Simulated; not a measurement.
**KRb2CrF6: do energies and stresses tell the same story?**

Method: DFT PBE, scalar-relativistic, plane waves, PAW.

Settings: cutoff 420 eV, Γ-centred mesh 6×6×6 on the computed 10-atom cell, Gaussian smearing of 0.02 eV; collinear spin from starting moments 0 0 0 2.62 0 0 0 0 0 0 μB.

Relaxed cell: Fm-3m, a = 8.969 Å, b = 8.969 Å, c = 8.969 Å, α = 90.00°, β = 90.00°, γ = 90.00°, 10 atoms in the primitive cell. Whether it is the stable form of this composition wasn't checked.

Energies at zero smearing and pressures from the stress tensor, at volumes with shape and atoms relaxed:
```csv
V (Å³/atom),E − E(first) (meV/atom),P (GPa)
15.874,0.00,6.36
16.416,-17.87,4.29
16.957,-29.39,2.57
17.498,-35.61,1.17
18.039,-37.53,0.00
18.580,-35.90,-0.94
19.121,-31.33,-1.72
19.843,-21.64,-2.55
```

Problem. Check P = −dE/dV between neighbouring volumes, and get the bulk modulus from the pressures alone.

Solution. With 1 eV/Å³ = 160.2 GPa:
| middle V (Å³/atom) | −ΔE/ΔV (GPa) | mean P (GPa) |
| --- | --- | --- |
| 16.145 | 5.290 | 5.325 |
| 16.686 | 3.412 | 3.430 |
| 17.227 | 1.842 | 1.870 |
| 17.768 | 0.568 | 0.585 |
| 18.310 | -0.482 | -0.470 |
| 18.851 | -1.354 | -1.335 |
| 19.482 | -2.151 | -2.135 |

The two differ by 0.03 GPa at most. The mean of two end pressures misses the average over a step by about ΔV² P″/12, up to 0.03 GPa here; with that taken off 0.01 GPa remains. Around V = 18.039 Å³/atom, the two neighbours give B = −V ΔP/ΔV = 18.039 × 2.11 / 1.082 = 35.2 GPa, against B0 = 34.9 GPa from the Birch–Murnaghan fit of the energies.

The cell holds one magnetic atom, so it can only be ferromagnetic; an antiferromagnetic order may lie lower.

Only this magnetic start was tried.

Cost: 9 runs of about 23 core-minutes in all, on AMD EPYC (Zen 3) (shared hosts).